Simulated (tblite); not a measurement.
# GFN1-xTB (tblite) on LaSb: a test of settings, part 2 of 2

Which settings matter? One reference run, then one change at a time; some changes are unwise on purpose.

tblite 0.8.0.

### Step 5. Change: mixer-damping = 0.1

The input, run.py:

```python
import json
from ase import Atoms
from ase.build import make_supercell
from ase.units import Bohr, GPa, Hartree
from tblite.interface import Calculator

atoms = Atoms(['La', 'Sb'],
              cell=[[0.0, 3.28138502, 3.28138502], [3.28138502, 0.0, 3.28138502], [3.28138502, 3.28138502, 0.0]],
              scaled_positions=[[0.0, 0.0, 0.0], [0.5, 0.5, 0.5]],
              pbc=True)
cluster = make_supercell(atoms, [[-2, 2, 2], [2, -2, 2], [2, 2, -2]])
calc = Calculator('GFN1-xTB', cluster.numbers, cluster.positions / Bohr, lattice=cluster.cell[:] / Bohr, periodic=cluster.pbc)
calc.set('temperature', 0.02 / Hartree)
calc.set('max-iter', 150)
calc.set('mixer-damping', 0.1)
res = calc.singlepoint()
levels = res.get('orbital-energies') * Hartree
nv = round(res.get('orbital-occupations').sum() / 2)
cells = len(cluster) // len(atoms)
out = {'energy_per_cell': res.get('energy') * Hartree / cells, 'homo': levels[nv - 1], 'lumo': levels[nv],
       'stress': (-res.get('virial') * Hartree / cluster.get_volume() / GPa).tolist(), 'charges': res.get('charges')[:len(atoms)].tolist(), 'electrons': 2 * nv / cells}
json.dump(out, open('results.json', 'w'))
for key, value in out.items():
    print(key, value)
```

Launch:

```
$ python run.py
```

Log:

```text
------------------------------------------------------------
  cycle        total energy    energy error   density error
------------------------------------------------------------
      1     -92.53276444953  -9.1923381E+01   1.1550046E+00
      2     -108.6387823244  -1.6106018E+01   7.2037839E-01
      3     -104.8981968843   3.7405854E+00   8.6257652E-01
      4     -92.86378274224   1.2034414E+01   1.2068094E+00
      5     -239.5096431364  -1.4664586E+02   1.3685333E+00
      6     -112.9819263106   1.2652772E+02   7.3063856E-01
      7     -109.6424393006   3.3394870E+00   4.9785957E-01
      8     -111.7739753604  -2.1315361E+00   4.5081482E-01
      9     -104.5936460158   7.1803293E+00   4.7793559E-01
     10     -105.0220240816  -4.2837807E-01   4.5363001E-01
     11     -110.0408458368  -5.0188218E+00   1.0428864E-01
     12     -109.9316447239   1.0920111E-01   1.2579842E-01
     13     -109.9494387262  -1.7794002E-02   1.2276988E-01
     14     -110.2733169919  -3.2387827E-01   3.2956999E-02
     15     -109.7934502738   4.7986672E-01   1.4499641E-01
     16     -109.9721213871  -1.7867111E-01   1.2503292E-01
     17     -109.9653976104   6.7237767E-03   1.2341552E-01
     18     -110.2824756037  -3.1707799E-01   2.3457796E-02
     19     -110.2844016464  -1.9260426E-03   2.1570601E-02
     20     -110.1849295461   9.9472100E-02   7.2324238E-02
     21     -110.2083695852  -2.3440039E-02   6.3581994E-02
     22     -110.2430520739  -3.4682489E-02   4.8476268E-02
     23     -110.2437543398  -7.0226589E-04   4.7873239E-02
     24     -110.2302866754   1.3467664E-02   5.3191340E-02
     25     -110.2423448762  -1.2058201E-02   4.7437857E-02
     26     -110.2607750012  -1.8430125E-02   3.7401679E-02
     27     -110.2865421585  -2.5767157E-02   1.4874209E-02
[... 9 lines of this table left out ...]
     37     -110.2907659625  -3.0721730E-04   3.0251823E-03
     38     -110.2908773788  -1.1141638E-04   2.0128240E-03
     39     -110.2909571684  -7.9789516E-05   5.0488878E-04
     40     -110.2909527232   4.4451553E-06   6.4106324E-04
     41     -110.2909485209   4.2023084E-06   7.6151790E-04
     42     -110.2909479848   5.3608696E-07   7.7524736E-04
     43     -110.2909509898  -3.0050174E-06   6.8347507E-04
     44     -110.2909557045  -4.7147033E-06   5.0600055E-04
     45     -110.2909587059  -3.0013504E-06   3.4609078E-04
     46     -110.2909602538  -1.5479724E-06   2.1402890E-04
     47     -110.2909609518  -6.9791096E-07   1.0707124E-04
     48     -110.2909611579  -2.0618016E-07   3.5637640E-05
     49     -110.2909611804  -2.2465031E-08   8.5717373E-06
------------------------------------------------------------

 total:                                  11.994 sec
energy_per_cell -93.7865599899531
homo -7.062406897854967
lumo -7.0624068944686424
stress [[-14.819608453011488, 4.275108267574839e-11, 3.203181142871827e-11], [4.27513069644858e-11, -14.81960845009223, 3.091069291524346e-12], [3.203201864311684e-11, 3.090930565611764e-12, -14.819608450074629]]
charges [0.12128369201506017, -0.12129598169238848]
electrons 8.0
```

Run time: 13 s. Hardware: 1 thread of Arm Neoverse N1, shared host; peak memory 0.14 GiB.

Neither run has a gap; the energy moves by 0.0 meV/atom.

### Step 6. Change: temperature = 2.0

run.py: that of step 5 with these lines changed.

```diff
@@ -12,5 +12,4 @@
 calc = Calculator('GFN1-xTB', cluster.numbers, cluster.positions / Bohr, lattice=cluster.cell[:] / Bohr, periodic=cluster.pbc)
-calc.set('temperature', 0.02 / Hartree)
+calc.set('temperature', 2.0 / Hartree)
 calc.set('max-iter', 150)
-calc.set('mixer-damping', 0.1)
 res = calc.singlepoint()
```

Launch:

```
$ python run.py
```

Log:

```text
------------------------------------------------------------
  cycle        total energy    energy error   density error
------------------------------------------------------------
      1     -116.5159163103  -1.1590653E+02   1.0346298E+00
      2     -119.2084628034  -2.6925465E+00   6.4652410E-01
      3     -124.1762815871  -4.9678188E+00   3.5065351E-01
      4     -124.4785776115  -3.0229602E-01   2.0965639E-01
      5     -125.0411043106  -5.6252670E-01   2.3984838E-02
      6     -124.9894652613   5.1639049E-02   2.4345306E-02
      7     -125.0562720580  -6.6806797E-02   5.4927303E-03
      8     -125.0568497025  -5.7764444E-04   1.0880402E-03
      9     -125.0568595311  -9.8286064E-06   5.6877859E-04
     10     -125.0568751446  -1.5613540E-05   2.1154942E-05
     11     -125.0568751528  -8.1673903E-09   1.1064215E-05
------------------------------------------------------------

 total:                                   6.128 sec
energy_per_cell -106.3428407744968
homo -4.786866181664439
lumo -4.786866181664186
stress [[-7.916930783586785, 1.1814315160740901e-14, -4.896181472637747e-14], [1.183791218641759e-14, -7.916930783586667, -2.3176461420866073e-15], [-4.913586317870138e-14, -2.1552850422135e-15, -7.916930783586737]]
charges [-0.06924856856060879, 0.06922593818025599]
electrons 8.0
```

It took 7.2 s on 1 thread of Arm Neoverse N1, shared host; peak memory 0.14 GiB.

Neither run has a gap; the energy moves by -6278.1 meV/atom. At a high electronic temperature the free energy holds a large −TS term.

### Step 7. Change: cluster = 1x1x1

run.py: that of step 6 with these lines changed.

```diff
@@ -10,5 +10,5 @@
               pbc=True)
-cluster = make_supercell(atoms, [[-2, 2, 2], [2, -2, 2], [2, 2, -2]])
+cluster = make_supercell(atoms, [[-1, 1, 1], [1, -1, 1], [1, 1, -1]])
 calc = Calculator('GFN1-xTB', cluster.numbers, cluster.positions / Bohr, lattice=cluster.cell[:] / Bohr, periodic=cluster.pbc)
-calc.set('temperature', 2.0 / Hartree)
+calc.set('temperature', 0.02 / Hartree)
 calc.set('max-iter', 150)
```

Launch:

```
$ python run.py
```

Log:

```text
------------------------------------------------------------
  cycle        total energy    energy error   density error
------------------------------------------------------------
      1     -8.255323691954  -8.1791507E+00   1.2984677E+00
      2     -6.241757032652   2.0135667E+00   2.7785574E+00
      3     -12.86075333875  -6.6189963E+00   6.3082422E-01
      4     -12.03380359011   8.2694975E-01   6.8414078E-01
      5     -13.03113827357  -9.9733468E-01   2.4874021E-01
      6     -13.01716449514   1.3973778E-02   1.7251211E-01
      7     -13.03273175205  -1.5567257E-02   1.3811880E-01
      8     -13.05859027856  -2.5858527E-02   4.8481822E-02
      9     -13.05453224521   4.0580334E-03   5.1005895E-02
     10     -13.05946243507  -4.9301899E-03   2.6977627E-02
     11     -13.03636407597   2.3098359E-02   9.0462108E-02
     12     -13.05483828208  -1.8474206E-02   4.9781965E-02
     13     -13.05476866657   6.9615512E-05   5.2131768E-02
     14     -13.05907683897  -4.3081724E-03   2.8909599E-02
     15     -13.05920921837  -1.3237940E-04   2.7170769E-02
     16     -13.05968819593  -4.7897756E-04   2.4932431E-02
     17     -13.05923167498   4.5652095E-04   2.7699169E-02
     18     -13.06137327860  -2.1416036E-03   4.0561359E-03
     19     -13.06045029239   9.2298621E-04   1.8077690E-02
     20     -13.06079592389  -3.4563150E-04   1.4663521E-02
     21     -13.06113552204  -3.3959814E-04   9.7992483E-03
     22     -13.06124285034  -1.0732830E-04   7.7716259E-03
     23     -13.06136785296  -1.2500262E-04   4.1644170E-03
     24     -13.06141333452  -4.5481554E-05   1.3839456E-03
     25     -13.06140459694   8.7375729E-06   2.1968513E-03
     26     -13.06141471974  -1.0122799E-05   1.1661472E-03
     27     -13.06141771703  -2.9972924E-06   5.8118225E-04
     28     -13.06141865342  -9.3638611E-07   1.3378046E-04
     29     -13.06141870239  -4.8970842E-08   3.4336491E-05
     30     -13.06141870499  -2.6015847E-09   1.6766813E-05
------------------------------------------------------------

 total:                                   0.615 sec
energy_per_cell -88.8548266018575
homo -5.996867443017178
lumo -5.996867443017176
stress [[8.467547116943917, -4.2942815599390516e-14, 8.835744784255175e-14], [-4.272686171575323e-14, 8.467547116943903, 1.595639612193227e-13], [8.838680349217785e-14, 1.5969656580545349e-13, 8.467547116943921]]
charges [0.1735811031720087, -0.17358126019080622]
electrons 8.0
```

Wall time 1.7 s (1 thread of Arm Neoverse N1, shared host); peak memory 0.094 GiB.

Neither run has a gap; the energy moves by +2465.9 meV/atom. One cell at the zone centre alone can't describe the crystal.

### Step 8. What moved

This closing draws on all 2 parts.

| change | ends | gap (eV) | energy (meV/atom) | pressure (GPa) | time |
| --- | --- | --- | --- | --- | --- |
| none | converged | 0.00 | 0 | -14.8 | 20 s |
| accuracy = 10.0 | converged | 0.00 | 0.0 | 0.0 | 17 s |
| mixer-damping = 0.7 | converged | 0.00 | 0.0 | 0.0 | 26 s |
| mixer-damping = 0.1 | converged | 0.00 | 0.0 | 0.0 | 13 s |
| temperature = 2.0 | converged | 0.00 | -6278.1 | +6.9 | 7.2 s |
| cluster = 1x1x1 | converged | 0.00 | +2465.9 | +23.3 | 1.7 s |

The first row holds values, the others changes from it. Keys are the program's: temperature in eV (tblite) or K (CP2K), cutoffs in Ry, CUTOFP in Å. Among the numerical settings, temperature = 2.0 moves the energy most (-6278.1 meV/atom). The changed runs test settings; they are no properties of the crystal.
